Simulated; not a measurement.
BaTiO3:

```
CELL_PARAMETERS angstrom
2.82767 -4.89766 0.00000
5.65534 0.00000 0.00000
2.82767 -1.63255 4.63546
ATOMIC_POSITIONS crystal
Ba 0.91779 0.96775 0.97384
Ba 0.57743 0.65456 0.34893
Ti 0.85544 0.70465 0.78241
Ti 0.22545 0.19420 0.34593
O 0.10784 0.46592 0.94252
O 0.52682 0.06235 0.36076
O 0.62665 0.39895 0.01957
O 0.86137 0.04878 0.56098
O 0.50458 0.98890 0.05292
O 0.81793 0.53523 0.54825
```

Base run:

| Item | Value |
| --- | --- |
| Program | unnamed code |
| Functional | r2SCAN |
| Potentials or basis | built-in PAW |
| Cutoff | 500 eV (not typed: the program's choice for these potentials) |
| k mesh | 6 × 6 × 6 |
| Occupations | fermi-dirac, width 0.05 eV |
| Spin | no spin polarisation |

Its results: band gap on the k mesh 0.49 eV, indirect (least direct gap 0.55 eV); pressure 63.1 GPa; largest force 21.053 eV/Å.

Problem. The run is repeated on the same cell with these changes: functional from r2SCAN to PBEsol; cutoff from 500 eV (not typed: the program's choice for these potentials) to 420 eV (not typed: the program's choice for these potentials); spin from no spin polarisation to spin-orbit coupling, no magnetisation; potential files from those of the base run to others of the same set. What comes out?

Solution. Band gap on the k mesh 0.34 eV, indirect (least direct gap 0.42 eV); pressure 58.1 GPa; largest force 19.636 eV/Å.

Several settings changed at once, so the effect can't be laid on one alone.

Caveats: the pressure on the cell as given is tens of GPa; the PAW data sets come from PBE, with cores solved anew for the run's functional, which leaves a small shift of forces and pressure; forces of over 1 eV/Å show positions far from the minimum, so gaps and moduli don't describe the material at rest; spin-orbit coupling is left out, which moves the levels of the heavy elements (some runs).

Wall times with 10 atoms in the input: r2SCAN band structure, 76 s; PBEsol band structure with spin-orbit coupling, 6.5 min. They ran on 4 threads of Arm Neoverse V2. Launch command: `dft run input.yaml --threads 4 --pin off --max-ram 11264MiB --backend cpu --events-out ev --progress --plain --runs-dir out`. Each time covers all that its run computed. The hosts were shared with other jobs. The program was a development build.
